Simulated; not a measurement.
# CuO (Cc): notebook

Aim: see how the results for CuO move with the level of theory and the settings. Levels: PBE, PBE+U, PBEsol+U. Tasks: band structure, single point, equation of state.

All numbers are computed with an electronic-structure code; they aren't measurements. Logs are shortened: lines on timing, memory, paths and dates and some standing lists are left out, and cuts for length are marked.

### Step 1. The structure

Symmetry: Cc, No. 9, monoclinic system. The conventional cell has a = 4.689 Å, b = 3.427 Å, c = 5.132 Å, α = 90.00°, β = 99.65°, γ = 90.00°. Cu (site symmetry 1) is surrounded by 4 O at 1.91 to 2.02 Å. O (site symmetry 1) has 4 Cu at 1.91 to 2.02 Å as nearest neighbours.

### Step 2. Band structure, PBE

Input file input.yaml:

```yaml
crystal:
  lattice:
    - [2.34464976, -1.71339982, 0.0]
    - [2.34464976, 1.71339982, 0.0]
    - [-0.86054991, 0.0, 5.05943948]
  atoms:
    - { symbol: Cu, position: [0.0032, 0.4968, 0.0] }
    - { symbol: Cu, position: [0.4968, 0.0032, 0.5] }
    - { symbol: O, position: [0.5714, 0.4056, 0.2537] }
    - { symbol: O, position: [0.4056, 0.5714, 0.7537] }
hamiltonian:
  xc: pbe
  pseudopotentials: { kind: paw }
kpoints:
  mp_grid: { grid: [10, 10, 5] }
  band_path:
    path:
      - [[0.0, 0.0, 0.0], [-0.5, -0.5, 0.0], [-0.5249461988, -0.5249461988, 0.3256423996], [-0.5, -0.5, 0.5], [-0.6336779992, -0.3663220008, 0.5]]
      - [[-0.3663220008, 0.3663220008, 0.5], [0.0, 0.0, 0.5], [-0.4750538012, -0.4750538012, 0.6743576004]]
      - [[-0.5, -0.5, 0.0], [-0.612631459, -0.387368541, 0.0]]
      - [[-0.387368541, 0.387368541, 0.0], [0.0, 0.0, 0.0], [-0.5, 0.0, 0.0]]
      - [[-0.5, 0.0, 0.5], [0.0, 0.0, 0.0]]
    npoints: 14
scf:
  occupations: { method: fermi_dirac, width: 0.05 }
  n_extra_bands: 10
output:
  forces: true
  stress: true
  eigenvalues: true
  fatbands: false
```

Potentials or basis: built-in PAW.

Run with:

```sh
dft run input.yaml --threads 2 --pin off --max-ram 5632MiB --backend cpu --events-out ev --progress --plain --runs-dir out
```

Output:

```text
Warning: RAYON_NUM_THREADS=2 ignored (pool sized by the plan → 2); use --threads N
scf.n_extra_bands = 10 over 25 filled bands (N_el = 50.0): the run solves 35 bands
Engine: dft, aarch64-unknown-linux-gnu
Pseudopotentials: kind: paw
Pseudopotential: Cu, paw, valence charge 19, recommended cutoff 420 eV (normal), Cu.paw
Pseudopotential: O, paw, valence charge 6, recommended cutoff 420 eV (normal), O.paw
Functional definition: PBE
  parameter kappa = 0.804
  parameter beta = 0.06672455060314922
  exchange = pbe_x(kappa = kappa, mu = beta*pi^2/3)
  correlation = pbe_c(beta = beta)
Crystal: 4 atoms, lattice volume = 40.651 Å³
Basis set: ecut = 420 eV, 789 PW (Γ), exchange–correlation on 40×40×72 points (8 copies of the dense FFT grid, shifted against one another)
Bands: 35, of which v1, the nominal top of the filled ones, is band 25 counted from 1 (24 counted from 0)
Symmetry: 2 space group operations
Space group: Cc (ITA 9), of the structure as read, at distance tolerance 3.4e-5 Å
k-points: 141 of 500 (time reversal used)
Non-local potential: Cu, projectors of the file, l = 0: 3, l = 1: 2, l = 2: 3, l = 3: 1
Non-local potential: O, projectors of the file, l = 0: 2, l = 1: 2, l = 2: 1
PAW form: soft (Blöchl's): semilocal exchange-correlation on the pseudo side does not see the compensation charge
PAW one-centre angular grid: Cu, 590 points (default); XC on 64 Gauss nodes
PAW one-centre angular grid: O, 110 points (default); XC on 64 Gauss nodes
Initial density: superposition of atomic densities (neutral atoms: chi_scale 0, normalization atom), corrected by the library's trained network
Initial wavefunctions: pseudopotential atomic-orbital guess
Functional: x = pbe(κ = 0.804, μ = 0.2195149727645171), c = pbe(β = 0.06672455060314922)
SCF iter   1: F=—  HF=-14382.318397 eV  |F-HF|=—  |Δ(HF+E_count)|=         —  Δρ=4.82e-3  dr2=2.33e-3  ethr=1.77e-3  ⟨swp⟩=5.5  Hψ=18559  notcnv=0  defer=110
preconditioner: auto → Kerker (q_TF=auto, 2.824 Å⁻¹)  [metal: Δε(μ)=0.018 eV  Ē_g=15.729 eV  σ=0.050 eV  W_gap=0.09  n_scr=20 (ndim 8)  ℏωp=34.0 eV  f_vac=0.000  D(μ)=2.34/eV (n_scr^D=26)]
SCF iter   2: F=—  HF=-14382.317998 eV  |F-HF|=—  |Δ(HF+E_count)|=   3.99e-4  Δρ=2.38e-3  dr2=7.06e-4  ethr=4.67e-6  ⟨swp⟩=2.0  Hψ=8423  notcnv=0  defer=300
SCF iter   3: F=—  HF=-14382.317871 eV  |F-HF|=—  |Δ(HF+E_count)|=   1.27e-4  Δρ=3.64e-4  dr2=4.36e-5  ethr=1.41e-6  ⟨swp⟩=2.4  Hψ=6380  notcnv=0  defer=300
SCF iter   4: F=—  HF=-14382.317863 eV  |F-HF|=—  |Δ(HF+E_count)|=   7.59e-6  Δρ=1.23e-4  dr2=5.43e-6  ethr=8.73e-8  ⟨swp⟩=2.0  Hψ=6878  notcnv=0  defer=300
SCF iter   5: F=—  HF=-14382.317864 eV  |F-HF|=—  |Δ(HF+E_count)|=   8.59e-7  Δρ=4.31e-5  dr2=5.34e-7  ethr=1.09e-8  ⟨swp⟩=2.2  Hψ=6893  notcnv=0  defer=300
SCF iter   6: F=—  HF=-14382.317864 eV  |F-HF|=—  |Δ(HF+E_count)|=   1.69e-7  Δρ=2.75e-5  dr2=2.00e-7  ethr=2.00e-10  ⟨swp⟩=7.6  Hψ=23861  notcnv=0
SCF iter   7: F=-14382.317864 eV  HF=-14382.317864 eV  |F-HF|=7.61e-9  |Δ(HF+E_count)|=   6.38e-8  Δρ=7.00e-6  dr2=1.11e-8  ethr=2.00e-10  ⟨swp⟩=4.7  Hψ=17464  notcnv=0
SCF 1 converged in 7 iterations: F = -14382.317864 eV  dr2 = 1.11e-8
NSCF: frozen V_eff on 145 k-points
SCF converged after 7 iterations
Free energy (F): -14382.317864 eV
Harris-Foulkes:  -14382.317864 eV  (|F-HF|=7.61e-9)
Internal energy: -14382.298720 eV  (E = F + TS)
E sigma→0 (E₀):  -14382.308292 eV
Entropy (-TS):   -0.019144 eV (-4.786 meV/atom)
Fermi energy:    12.194967 eV
--- Per-component energies (eV) ---
  E_band       = -856.594636
  E_kinetic    = 943.096311
  E_local      = -9675.785382  (includes V_loc(G=0)·N_el)
  E_nonlocal   = 879.212892
  E_hartree    = 4191.720347
  E_xc         = -323.891079
  E_vxc        = -415.793117  (∫ρ·V_xc dr)
  E_paw        = -3639.820800  (= ΣΔE_a)
  E_vpaw       = -970.772252  (= ΣTr[D̂ρ^β])
  E_aug_tail   = 0.005471  (compensation charges beyond the density's cutoff)
  E_ewald      = -6756.836478
  E_smearing   = -0.019144  (= −TS)
  E_closure    = -0.000000  (closes the sum)
  Σ components = -14382.317864   (vs F -14382.317864, Δ=0.00e0)
--- Forces (eV/Å), atoms counted from 1 ---
  atom   1  Cu    -0.62910967     0.34702156     0.24343425
  atom   2  Cu    -0.62910967    -0.34702156     0.24343425
  atom   3  O      0.62910952     0.30777592    -0.24343049
  atom   4  O      0.62910952    -0.30777592    -0.24343049
  max |Σ_I F_I| component: 7.52e-6 eV/Å
--- Stress (GPa, compression-positive) ---
        5.471274       0.000000      -1.737962
        0.000000       6.672689       0.000000
       -1.737961       0.000000       4.945307
  P = ⅓ Tr σ = 5.6964 GPa (56.964 kbar)
--- Band table (eV; the first three rows and the last of 141) ---
  k-point 0: bands = ["-100.3861", "-100.3855", "-57.9196", "-57.9194", "-57.8920", "-57.8830", "-57.4738", "-57.4733", "-7.7610", "-6.4370", "4.0237", "6.6319", "6.9929", "8.8049", "8.8829", "8.9525", "9.1486", "9.4272", "9.5071", "9.6780", "9.8825", "9.9873", "10.0698", "10.5473", "12.4055", "13.1112", "13.8693", "18.1952", "20.3007", "25.4865", "27.8230", "28.5172", "28.9226", "29.1637", "30.2093"]
  k-point 1: bands = ["-100.3861", "-100.3856", "-57.9196", "-57.9194", "-57.8912", "-57.8839", "-57.4737", "-57.4733", "-7.6540", "-6.5887", "4.3977", "6.7161", "7.0126", "8.1767", "8.5683", "8.6408", "9.2236", "9.3852", "9.6719", "9.7419", "9.9381", "10.1178", "10.3586", "10.4503", "12.3739", "12.9642", "14.4034", "17.6290", "21.1441", "25.5237", "27.2920", "27.3784", "29.0168", "29.4066", "30.6462"]
  k-point 2: bands = ["-100.3859", "-100.3857", "-57.9195", "-57.9194", "-57.8889", "-57.8861", "-57.4736", "-57.4734", "-7.3582", "-6.9548", "5.4022", "6.6919", "6.9347", "7.1973", "8.1619", "8.2038", "9.3916", "9.4752", "9.7769", "9.8052", "9.8997", "10.0896", "10.6006", "10.7190", "12.3463", "12.6102", "15.5067", "16.6333", "22.8533", "24.7883", "26.2866", "26.7005", "29.2126", "29.4751", "30.5636"]
  k-point 140: bands = ["-100.3845", "-100.3844", "-57.9332", "-57.9321", "-57.8873", "-57.8856", "-57.4821", "-57.4812", "-6.3689", "-6.2590", "5.3426", "5.8411", "6.5285", "6.5976", "7.0128", "7.3995", "9.3632", "9.6515", "9.9362", "9.9557", "10.4649", "10.4759", "10.8633", "10.9554", "11.5129", "12.1577", "16.8236", "17.9779", "20.8051", "21.4823", "24.9072", "25.0201", "27.8275", "27.9912", "28.2485"]
```

Run time: 12 s. Hardware: 2 threads of Arm Neoverse V2, shared host; peak memory 0.4 GiB.

What came out:

```
Free energy            : -14382.3179 eV
Pressure               : 5.7 GPa
Largest force          : 0.759 eV/Å
Band gap on the k mesh : none (metal or under the smearing width)
```

Forces on the atoms (eV/Å):
```
Cu  -0.629  0.347  0.243
Cu  -0.629 -0.347  0.243
O    0.629  0.308 -0.243
O    0.629 -0.308 -0.243
```

Stress tensor (GPa, compression positive):
```
 5.47  0.00 -1.74
 0.00  6.67  0.00
-1.74  0.00  4.95
```

Levels at the corners of the path, in eV from the Fermi level:
```
point  band 21  band 22  band 23  band 24  band 25  band 26  band 27  band 28  band 29  band 30
    Γ    -2.31    -2.21    -2.13    -1.65     0.21     0.92     1.67     6.00     8.11    13.29
    Y    -2.12    -2.11    -1.66    -1.21    -0.65     1.06     3.33     7.00     8.50     9.93
    F    -1.90    -1.83    -1.33    -1.32    -0.65     0.19     4.22     6.11     8.67     9.45
    L    -1.65    -1.65    -1.30    -1.30    -0.41    -0.41     5.19     5.19     8.96     8.96
    I    -1.80    -1.80    -1.48    -1.48    -0.28    -0.28     5.82     5.82     9.04     9.04
   I1    -1.80    -1.80    -1.48    -1.48    -0.28    -0.28     5.82     5.82     9.04     9.04
    Z    -2.23    -2.23    -1.47    -1.47     0.25     0.25     3.89     3.89    11.64    11.64
   F1    -1.90    -1.83    -1.33    -1.32    -0.65     0.19     4.22     6.11     8.67     9.45
    Y    -2.12    -2.11    -1.66    -1.21    -0.65     1.06     3.33     7.00     8.50     9.93
   X1    -2.05    -1.99    -1.39    -1.33    -1.28     0.89     4.84     7.15     7.65     9.79
    X    -2.05    -1.99    -1.39    -1.33    -1.28     0.89     4.84     7.15     7.65     9.79
    Γ    -2.31    -2.21    -2.13    -1.65     0.21     0.92     1.67     6.00     8.11    13.29
    N    -2.05    -1.59    -1.49    -1.39    -0.03     0.29     4.85     6.26     6.90    11.05
    M    -2.20    -2.14    -1.72    -1.59    -0.09     0.73     5.09     6.48     8.06     8.48
    Γ    -2.31    -2.21    -2.13    -1.65     0.21     0.92     1.67     6.00     8.11    13.29
```

Caveat: the pressure holds a Pulay correction of +0.7 GPa for the finite cutoff; the run has no spin polarisation; semilocal functionals often make such compounds metallic where correlation or magnetic order opens a gap, which also shifts bond lengths. With open d or f shells a metallic result of PBE can be an artefact of self-interaction; +U or a hybrid may open a gap.

### Step 3. Band structure, PBE+U

Edit input.yaml of step 2 so:

```diff
@@ -13,2 +13,3 @@
   pseudopotentials: { kind: paw }
+  hubbard: { sites: [{ species: Cu, l: d, u_eff: 5.3 }] }
 kpoints:
```

Potentials or basis: built-in PAW.

Run with:

```sh
dft run input.yaml --threads 2 --pin off --max-ram 5632MiB --backend cpu --events-out ev --progress --plain --runs-dir out
```

Wall time 15 s (2 threads of Arm Neoverse V2, shared host); peak memory 0.48 GiB.

Results (log left out):

| Quantity | Value |
| --- | --- |
| Free energy | -14380.0285 eV |
| Pressure | 8.3 GPa |
| Largest force | 0.838 eV/Å |
| Band gap on the k mesh | none (metal or under the smearing width) |

Forces on the atoms (eV/Å):
```
Cu  -0.690  0.387  0.276
Cu  -0.690 -0.387  0.276
O    0.690  0.176 -0.276
O    0.690 -0.176 -0.276
```

Stress tensor (GPa, compression positive):
```
 8.71  0.00 -2.21
 0.00  8.08  0.00
-2.21  0.00  8.15
```

Levels at the corners of the path, in eV from the Fermi level:
```csv
point,band 23,band 24,band 25,band 26,band 27,band 28
Γ,-2.49,-2.20,0.25,0.98,2.05,6.61
Y,-2.13,-2.08,-1.00,1.16,3.98,7.70
F,-2.25,-1.83,-0.84,0.23,4.88,6.78
L,-1.93,-1.93,-0.44,-0.44,5.86,5.86
I,-2.25,-2.25,-0.34,-0.34,6.45,6.45
I1,-2.25,-2.25,-0.34,-0.34,6.45,6.45
Z,-1.80,-1.80,0.33,0.33,4.35,4.35
F1,-2.25,-1.83,-0.84,0.23,4.88,6.78
Y,-2.13,-2.08,-1.00,1.16,3.98,7.70
X1,-2.20,-1.91,-1.56,0.99,5.44,7.84
X,-2.20,-1.91,-1.56,0.99,5.44,7.84
Γ,-2.49,-2.20,0.25,0.98,2.05,6.61
N,-2.26,-1.79,0.04,0.37,5.51,6.89
M,-2.63,-2.52,-0.20,0.78,5.69,7.08
Γ,-2.49,-2.20,0.25,0.98,2.05,6.61
```

Eigenvalues of the final occupation matrices:
```
  site  spin  trace               eigenvalues
site 1     1   4.76  0.79 0.98 0.99 1.00 1.00
site 2     1   4.76  0.79 0.98 0.99 1.00 1.00
```

Caveat: the pressure holds a Pulay correction of +0.7 GPa for the finite cutoff; the run has no spin polarisation; U without spin polarisation on a metal has little footing.

### Step 4. Band structure, PBEsol+U

Edit input.yaml of step 3 so:

```diff
@@ -11,5 +11,5 @@
 hamiltonian:
-  xc: pbe
+  xc: pbesol
   pseudopotentials: { kind: paw }
-  hubbard: { sites: [{ species: Cu, l: d, u_eff: 5.3 }] }
+  hubbard: { sites: [{ species: Cu, l: d, u_eff: 4.5 }] }
 kpoints:
```

Run with:

```sh
dft run input.yaml --threads 2 --pin off --max-ram 5632MiB --backend cpu --events-out ev --progress --plain --runs-dir out
```

Wall time 15 s (2 threads of Arm Neoverse V2, shared host); peak memory 0.48 GiB.

It converged, with:

```yaml
Free_energy: -14294.3989 eV
Pressure: -0.6 GPa
Largest_force: 0.784 eV/Å
Band_gap_on_the_k_mesh: none (metal or under the smearing width)
```

Forces on the atoms (eV/Å):
```
Cu  -0.651  0.354  0.256
Cu  -0.651 -0.354  0.256
O    0.651  0.294 -0.256
O    0.651 -0.294 -0.256
```

Stress tensor (GPa, compression positive):
```
-0.55  0.00 -1.47
 0.00  0.68  0.00
-1.47  0.00 -1.79
```

Levels at the corners of the path, in eV from the Fermi level:
| point | band 22 | band 23 | band 24 | band 25 | band 26 | band 27 | band 28 | band 29 |
| --- | --- | --- | --- | --- | --- | --- | --- | --- |
| Γ | -2.68 | -2.40 | -2.25 | 0.26 | 0.98 | 1.93 | 6.38 | 8.52 |
| Y | -3.28 | -2.01 | -1.98 | -0.95 | 1.15 | 3.76 | 7.50 | 8.98 |
| F | -2.44 | -2.11 | -1.75 | -0.81 | 0.22 | 4.67 | 6.58 | 9.15 |
| L | -2.42 | -1.85 | -1.85 | -0.44 | -0.44 | 5.65 | 5.65 | 9.42 |
| I | -2.55 | -2.15 | -2.15 | -0.34 | -0.34 | 6.27 | 6.27 | 9.49 |
| I1 | -2.55 | -2.15 | -2.15 | -0.34 | -0.34 | 6.27 | 6.27 | 9.49 |
| Z | -2.96 | -1.77 | -1.77 | 0.32 | 0.32 | 4.22 | 4.22 | 12.06 |
| F1 | -2.44 | -2.11 | -1.75 | -0.81 | 0.22 | 4.67 | 6.58 | 9.15 |
| Y | -3.28 | -2.01 | -1.98 | -0.95 | 1.15 | 3.76 | 7.50 | 8.98 |
| X1 | -2.82 | -2.07 | -1.83 | -1.53 | 0.98 | 5.25 | 7.64 | 8.14 |
| X | -2.82 | -2.07 | -1.83 | -1.53 | 0.98 | 5.25 | 7.64 | 8.14 |
| Γ | -2.68 | -2.40 | -2.25 | 0.26 | 0.98 | 1.93 | 6.38 | 8.52 |
| N | -2.36 | -2.14 | -1.76 | 0.03 | 0.36 | 5.31 | 6.68 | 7.31 |
| M | -2.69 | -2.56 | -2.38 | -0.18 | 0.78 | 5.50 | 6.93 | 8.42 |
| Γ | -2.68 | -2.40 | -2.25 | 0.26 | 0.98 | 1.93 | 6.38 | 8.52 |

Eigenvalues of the final occupation matrices:
```
  site  spin  trace               eigenvalues
site 1     1   4.75  0.79 0.98 0.99 1.00 1.00
site 2     1   4.75  0.79 0.98 0.99 1.00 1.00
```

Caveat: the pressure holds a Pulay correction of +0.8 GPa for the finite cutoff; the run has no spin polarisation; U without spin polarisation on a metal has little footing; the PAW data sets come from PBE, with cores solved anew for the run's functional, which leaves a small shift of forces and pressure.

[end of part 1 of 2]
